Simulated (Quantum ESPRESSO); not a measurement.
# TiO (P-6m2) in Quantum ESPRESSO: a series of runs, part 4 of 4

Quantum ESPRESSO 7.5. The steps go on from the part before.

## Step 5: Phonons, LDA, target pressure 10 GPa, at which the enthalpy is minimised

Contents of pw.in:

```
&CONTROL
  calculation = 'scf'
  prefix = 'pwscf'
  outdir = './tmp'
  pseudo_dir = './pseudo'
  tprnfor = .true.
  tstress = .true.
  disk_io = 'low'
/
&SYSTEM
  ibrav = 0
  celldm(1) = 8
  nat = 2
  ntyp = 2
  ecutwfc = 84
  nbnd = 15
  occupations = 'smearing'
  smearing = 'mv'
  degauss = 0.01469973
/
&ELECTRONS
  conv_thr = 4d-10
  electron_maxstep = 120
  mixing_beta = 0.5
/
ATOMIC_SPECIES
Ti    47.8670 Ti.upf
O     15.9990 O.upf
CELL_PARAMETERS alat
  0.7159699854676   0.0000000000000   0.0000000000000
 -0.3579849927338   0.6200481957690   0.0000000000000
  0.0000000000000   0.0000000000000   0.7647957842126
ATOMIC_POSITIONS crystal
Ti     0.6666666667    0.3333333333    0.0000000000
O      0.0000000000    0.0000000000    0.5000000000
K_POINTS automatic
8 8 7 0 0 0
```

Contents of relax.in:

```
&CONTROL
  calculation = 'vc-relax'
  prefix = 'pwscf'
  outdir = './tmp'
  pseudo_dir = './pseudo'
  tprnfor = .true.
  tstress = .true.
  disk_io = 'low'
  nstep = 40
  forc_conv_thr = 0.0001
  etot_conv_thr = 1d-06
/
&SYSTEM
  ibrav = 0
  celldm(1) = 8
  nat = 2
  ntyp = 2
  ecutwfc = 84
  nbnd = 15
  occupations = 'smearing'
  smearing = 'mv'
  degauss = 0.01469973
/
&ELECTRONS
  conv_thr = 4d-10
  electron_maxstep = 120
  mixing_beta = 0.5
/
&IONS
  ion_dynamics = 'bfgs'
/
&CELL
  cell_dynamics = 'bfgs'
  press = 100
  press_conv_thr = 0.2
/
ATOMIC_SPECIES
Ti    47.8670 Ti.upf
O     15.9990 O.upf
CELL_PARAMETERS alat
  0.7159699854716  -0.0000000000000   0.0000000000000
 -0.3579849927358   0.6200481957656   0.0000000000000
  0.0000000000000   0.0000000000000   0.7647957842126
ATOMIC_POSITIONS crystal
Ti     0.6666666667    0.3333333333    0.0000000000
O      0.0000000000    0.0000000000    0.5000000000
K_POINTS automatic
8 8 7 0 0 0
```

Contents of scf2.in:

```
&CONTROL
  calculation = 'scf'
  prefix = 'pwscf'
  outdir = './tmp'
  pseudo_dir = './pseudo'
  tprnfor = .true.
  tstress = .true.
  disk_io = 'low'
/
&SYSTEM
  ibrav = 0
  celldm(1) = 8
  nat = 2
  ntyp = 2
  ecutwfc = 84
  nbnd = 15
  occupations = 'smearing'
  smearing = 'mv'
  degauss = 0.01469973
/
&ELECTRONS
  conv_thr = 1d-13
  electron_maxstep = 120
  mixing_beta = 0.5
  startingpot = 'file'
  startingwfc = 'file'
/
ATOMIC_SPECIES
Ti    47.8670 Ti.upf
O     15.9990 O.upf
CELL_PARAMETERS alat
  0.6448020844638   0.0000000000068   0.0000000000000
 -0.3224010422378   0.5584149855554   0.0000000000000
  0.0000000000000   0.0000000000000   0.6465560768455
ATOMIC_POSITIONS crystal
Ti     0.6666666667    0.3333333333    0.0000000000
O      0.0000000000    0.0000000000    0.5000000000
K_POINTS automatic
8 8 7 0 0 0
```

Contents of ph.in:

```
phonons of TiO
&INPUTPH
  prefix = 'pwscf'
  outdir = './tmp'
  tr2_ph = 1d-18
  fildyn = 'dyn'
  niter_ph = 90
  alpha_mix(1) = 0.4
/
0.0000000000 0.0000000000 0.0000000000
```

Contents of dynmat.in:

```
&INPUT
  fildyn = 'dyn'
  asr = 'crystal'
  filout = 'dynmat.disp'
  fileig = 'dynmat.eig'
/
```

Potentials or basis: PseudoDojo 0.4.1 SR LDA standard.

The run is started by

```console
> OMP_NUM_THREADS=1 pw.x -in pw.in > pw.out
> OMP_NUM_THREADS=1 pw.x -in relax.in > relax.out
> OMP_NUM_THREADS=1 pw.x -in scf2.in > scf2.out
> OMP_NUM_THREADS=1 ph.x -in ph.in > ph.out
> OMP_NUM_THREADS=1 dynmat.x -in dynmat.in > dynmat.out
```

pw.out:

```text
This program is part of the open-source Quantum ESPRESSO suite
     for quantum simulation of materials; please cite
[... 9 lines left out ...]
     --------------------
     sticks:   dense  smooth     PW     G-vecs:    dense   smooth      PW
     Sum         757     757    223                18071    18071    2893

     Using Slab Decomposition

     bravais-lattice index     =            0
     lattice parameter (alat)  =       8.0000  a.u.
     unit-cell volume          =     173.8344 (a.u.)^3
     number of atoms/cell      =            2
     number of atomic types    =            2
     number of electrons       =        18.00
     number of Kohn-Sham states=           15
     kinetic-energy cutoff     =      84.0000  Ry
     charge density cutoff     =     336.0000  Ry
     scf convergence threshold =      4.0E-10
     mixing beta               =       0.5000
     number of iterations used =            8  plain     mixing
     Exchange-correlation= SLA  PW   NOGX NOGC
                           (   1   4   0   0   0   0   0)

     celldm(1)=   8.000000  celldm(2)=   0.000000  celldm(3)=   0.000000
     celldm(4)=   0.000000  celldm(5)=   0.000000  celldm(6)=   0.000000

     crystal axes: (cart. coord. in units of alat)
               a(1) = (   0.715970   0.000000   0.000000 )
               a(2) = (  -0.357985   0.620048   0.000000 )
               a(3) = (   0.000000   0.000000   0.764796 )

     reciprocal axes: (cart. coord. in units 2 pi/alat)
               b(1) = (  1.396707  0.806389 -0.000000 )
               b(2) = (  0.000000  1.612778  0.000000 )
               b(3) = (  0.000000 -0.000000  1.307539 )

     PseudoPot. # 1 for Ti read from file:
     Ti.upf
     Pseudo is Norm-conserving + core correction, Zval = 12.0
     Generated using ONCVPSP code by D. R. Hamann
     Using radial grid of 1568 points,  6 beta functions with:
                l(1) =   0
                l(2) =   0
                l(3) =   1
                l(4) =   1
                l(5) =   2
                l(6) =   2

     PseudoPot. # 2 for O  read from file:
     O.upf
     Pseudo is Norm-conserving + core correction, Zval =  6.0
     Generated using ONCVPSP code by D. R. Hamann
     Using radial grid of  926 points,  5 beta functions with:
                l(1) =   0
                l(2) =   0
                l(3) =   1
                l(4) =   1
                l(5) =   2

     atomic species   valence    mass     pseudopotential
     Ti               12.00    47.86700     Ti( 1.00)
     O                 6.00    15.99900     O ( 1.00)

     12 Sym. Ops. (no inversion) found

   Cartesian axes

     site n.     atom                  positions (alat units)
         1        Ti     tau(   1) = (   0.3579850   0.2066827   0.0000000  )
         2        O      tau(   2) = (   0.0000000   0.0000000   0.3823979  )

     number of k points=    40  Marzari-Vanderbilt smearing, width (Ry)=  0.0147
                       cart. coord. in units 2pi/alat
        k(    1) = (   0.0000000   0.0000000   0.0000000), wk =   0.0044643
        k(    2) = (   0.0000000   0.0000000   0.1867912), wk =   0.0089286
        k(    3) = (   0.0000000   0.0000000   0.3735825), wk =   0.0089286
        k(    4) = (   0.0000000   0.0000000   0.5603737), wk =   0.0089286
        k(    5) = (   0.0000000   0.2015972   0.0000000), wk =   0.0267857
        k(    6) = (   0.0000000   0.2015972   0.1867912), wk =   0.0535714
[... 32 lines left out ...]
        k(   39) = (   0.3491766   0.8063889   0.3735825), wk =   0.0535714
        k(   40) = (   0.3491766   0.8063889   0.5603737), wk =   0.0535714

     Dense  grid:    18071 G-vectors     FFT dimensions: (  36,  36,  36)

     Initial potential from superposition of free atoms

     starting charge      17.9986, renormalised to      18.0000
     Starting wfcs are   14 randomized atomic wfcs +    1 random wfcs

     Self-consistent Calculation

     iteration #  1     ecut=    84.00 Ry     beta= 0.50
     Davidson diagonalization with overlap
     ethr =  1.00E-02,  avg # of iterations =  3.2

     WARNING: integrated charge=    18.00383673, expected=    18.00000000

     total energy              =    -151.65852205 Ry
     estimated scf accuracy    <       0.38919579 Ry

     iteration #  2     ecut=    84.00 Ry     beta= 0.50
     Davidson diagonalization with overlap
     ethr =  2.16E-03,  avg # of iterations =  2.0

     WARNING: integrated charge=    18.00310150, expected=    18.00000000

     total energy              =    -151.65796875 Ry
     estimated scf accuracy    <       0.98881518 Ry
[... 55 lines left out ...]
     iteration #  9     ecut=    84.00 Ry     beta= 0.50
     Davidson diagonalization with overlap
     ethr =  2.90E-10,  avg # of iterations =  1.1

     WARNING: integrated charge=    18.00798370, expected=    18.00000000

     total energy              =    -151.82843817 Ry
     estimated scf accuracy    <          5.1E-09 Ry

     iteration # 10     ecut=    84.00 Ry     beta= 0.50
     Davidson diagonalization with overlap
     ethr =  2.85E-11,  avg # of iterations =  2.0

     End of self-consistent calculation

          k = 0.0000 0.0000 0.0000 (  2255 PWs)   bands (ev):

   -45.9355 -22.5366 -22.2047 -22.2047  -7.8590   7.0055   7.6400   7.6400
     9.1534  12.0476  12.4905  12.4905  12.8893  12.8893  23.8298

          k = 0.0000 0.0000 0.1868 (  2244 PWs)   bands (ev):

   -45.9332 -22.5684 -22.2026 -22.2026  -7.7633   6.1562   7.6837   7.6837
     9.8728  12.1623  12.1623  12.5715  13.0657  13.0657  22.7445

          k = 0.0000 0.0000 0.3736 (  2280 PWs)   bands (ev):

   -45.9279 -22.6391 -22.1980 -22.1980  -7.5413   4.9543   7.7794   7.7794
    10.8419  11.7778  11.7778  13.1012  13.1012  13.9404  20.4632

          k = 0.0000 0.0000 0.5604 (  2298 PWs)   bands (ev):

   -45.9236 -22.6951 -22.1942 -22.1942  -7.3552   4.2198   7.8526   7.8526
    11.4688  11.5935  11.5935  13.0014  13.0014  15.7975  18.0401
[... 48 lines left out ...]
   -45.8896 -22.5217 -22.5110 -22.2731  -7.1713   5.0911   6.3096   7.5064
    10.1558  12.3949  12.7270  13.1860  13.4980  15.7140  21.0563

          k = 0.0000 0.6048 0.3736 (  2255 PWs)   bands (ev):

   -45.8848 -22.5770 -22.5007 -22.2674  -7.1269   5.2347   5.9650   7.2428
    10.4443  12.2764  13.0152  13.1369  13.6176  16.6650  20.9694

          k = 0.0000 0.6048 0.5604 (  2267 PWs)   bands (ev):

   -45.8809 -22.6225 -22.4909 -22.2628  -7.0919   5.2714   5.7973   7.0496
    10.6104  12.3742  13.0945  13.2354  13.7083  17.2795  20.8080

          k = 0.0000-0.8064 0.0000 (  2242 PWs)   bands (ev):

   -45.8842 -22.5721 -22.4855 -22.2877  -7.0693   4.6883   6.4291   7.6207
     9.8619  12.5406  12.9670  13.2718  13.6673  15.8911  19.8864

          k = 0.0000-0.8064 0.1868 (  2256 PWs)   bands (ev):

   -45.8821 -22.5659 -22.5103 -22.2851  -7.0634   4.7757   6.2884   7.4657
    10.0546  12.5121  12.7683  13.5146  13.6874  16.3717  19.8204

          k = 0.0000-0.8064 0.3736 (  2256 PWs)   bands (ev):

   -45.8774 -22.5662 -22.5515 -22.2792  -7.0513   4.9901   5.9745   7.1543
    10.4175  12.2800  13.2501  13.5064  13.7369  17.1685  19.9331

          k = 0.0000-0.8064 0.5604 (  2264 PWs)   bands (ev):

   -45.8735 -22.6100 -22.5407 -22.2744  -7.0424   5.2718   5.6160   6.9321
    10.6708  12.3800  13.3919  13.5972  13.8017  17.4815  20.7163

          k = 0.1746 0.3024 0.0000 (  2259 PWs)   bands (ev):

   -45.9153 -22.5164 -22.3467 -22.2440  -7.5573   6.2295   6.7561   7.5745
     9.9149  11.8935  12.6735  12.9174  13.1810  13.7149  23.4999

          k = 0.1746 0.3024 0.1868 (  2270 PWs)   bands (ev):

   -45.9130 -22.5456 -22.3428 -22.2416  -7.4954   6.1007   6.4944   7.5498
    10.2421  11.8806  12.5314  12.7924  13.1699  14.4044  22.9164

          k = 0.1746 0.3024 0.3736 (  2257 PWs)   bands (ev):

   -45.9079 -22.6103 -22.3343 -22.2363  -7.3538   5.3222   6.6631   7.4728
    10.6676  11.8976  12.3875  12.6953  13.3396  15.5554  21.0322
[... 73 lines left out ...]
   -45.8768 -22.5045 -22.5000 -22.3988  -6.9924   5.3694   6.2377   6.2842
    11.0347  12.2484  12.3704  12.7360  13.8205  18.6366  20.2581

          k = 0.3492 0.8064 0.3736 (  2267 PWs)   bands (ev):

   -45.8721 -22.5583 -22.4878 -22.3902  -6.9977   5.4322   5.8870   6.3185
    11.0512  12.5144  12.8567  13.1605  13.6923  18.5600  20.2829

          k = 0.3492 0.8064 0.5604 (  2265 PWs)   bands (ev):

   -45.8683 -22.6012 -22.4779 -22.3832  -7.0025   5.3625   5.5793   6.5649
    11.1092  12.5198  13.1481  13.6640  13.7788  18.2710  20.4021

     the Fermi energy is    11.4982 ev

     WARNING: integrated charge=    18.00798364, expected=    18.00000000

!    total energy              =    -151.82843734 Ry
     estimated scf accuracy    <          3.2E-10 Ry
     smearing contrib. (-TS)   =       0.00020403 Ry
     internal energy E=F+TS    =    -151.82864137 Ry

     The total energy is F=E-TS. E is the sum of the following terms:
     one-electron contribution =     -46.42514649 Ry
     hartree contribution      =      30.71097473 Ry
     xc contribution           =     -25.26599643 Ry
     ewald contribution        =    -110.84847317 Ry

     convergence has been achieved in  10 iterations

     Forces acting on atoms (cartesian axes, Ry/au):

     atom    1 type  1   force =     0.00000000    0.00000000    0.00000000
     atom    2 type  2   force =    -0.00000000   -0.00000000    0.00000000

     Total force =     0.000000     Total SCF correction =     0.000000

     Computing stress (Cartesian axis) and pressure

          total   stress  (Ry/bohr**3)                   (kbar)     P=     -445.24
  -0.00254511  -0.00000000   0.00000000         -374.40       -0.00        0.00
  -0.00000000  -0.00254511   0.00000000           -0.00     -374.40        0.00
  -0.00000000   0.00000000  -0.00398986           -0.00        0.00     -586.93

=------------------------------------------------------------------------------=
   JOB DONE.
=------------------------------------------------------------------------------=
```

It took 2 min on 1 thread of AMD EPYC 9R45 (Zen 5), shared host; peak memory 0.07 GiB.

What came out:

```yaml
Free_energy: -2067.3475 eV
Relaxed_volume: 8.83 Å³/atom
Relaxed_cell: a = 2.730 Å, b = 2.730 Å, c = 2.737 Å, α = 90.00°, β = 90.00°, γ = 120.00°
Space_group_after_relaxing_to_0.05_Å: P-6m2 (No. 187)
Pressure_after_relaxing: 10.0 GPa
Band_gap_on_the_k_mesh: none (metal or under the smearing width)
Highest_phonon_frequency_at_Γ: 587 cm⁻¹
```

The path:
| step | energy change (eV) | largest force (eV/Å) | pressure (GPa) | volume (Å³) |
| --- | --- | --- | --- | --- |
| 1 | 0.0000 | 0.0000 | -44.52 | 25.76 |
| 2 | -1.5787 | 0.0000 | -13.49 | 19.23 |
| 3 | -1.3411 | 0.0000 | 47.61 | 16.09 |
| 4 | -1.6202 | 0.0000 | 8.62 | 17.73 |
| 5 | -1.6155 | 0.0000 | 10.39 | 17.64 |
| 6 | -1.6167 | 0.0000 | 10.06 | 17.66 |
| 7 | -1.6169 | 0.0000 | 10.00 | 17.66 |

Final structure:
```
Ti O
1.0
     2.72972    0.00000    0.00000
    -1.36486    2.36400    0.00000
     0.00000    0.00000    2.73714
Ti O
1 1
Direct
  0.66667 0.33333 0.00000
  0.00000 0.00000 0.50000
```

Phonon frequencies in cm⁻¹ (negative: imaginary):
```
              q point         frequencies
(0.000, 0.000, 0.000)  -3 1 1 517 517 587
```

Optical modes at Γ, degenerate ones joined:
| cm⁻¹ | components | symmetry | active in |
| --- | --- | --- | --- |
| 517 | 2 | E' | IR and Raman |
| 587 | 1 | A''2 | IR |

Caveat: the mesh is thin for the phonons of a metal; the volume moved by over 15 % at a fixed basis, so the end points are rough; the cell is more than 3 GPa from zero pressure, which shifts response properties; semilocal functionals often make such compounds metallic where correlation or magnetic order opens a gap, which also shifts bond lengths.

## Step 6: Overview

```csv
cell,gap on the mesh (eV),pressure (GPa)
relaxed,none,0.0
relaxed to 2 GPa,none,2.0
relaxed to 5 GPa,none,5.0
relaxed to 10 GPa,none,10.0
```

Alike in all rows: task phonons; level LDA; potentials or basis PseudoDojo 0.4.1 SR LDA standard; no spin polarisation; k mesh 8 × 8 × 7; cutoff (eV) 1143; smearing cold 0.2 eV.

Caveats: the mesh is thin for the phonons of a metal; the volume moved by over 15 % at a fixed basis, so the end points are rough; semilocal functionals often make such compounds metallic where correlation or magnetic order opens a gap, which also shifts bond lengths; the cell is more than 3 GPa from zero pressure, which shifts response properties (some runs).

Total energies depend on the potentials used, so only differences within one code and one set of settings carry meaning.
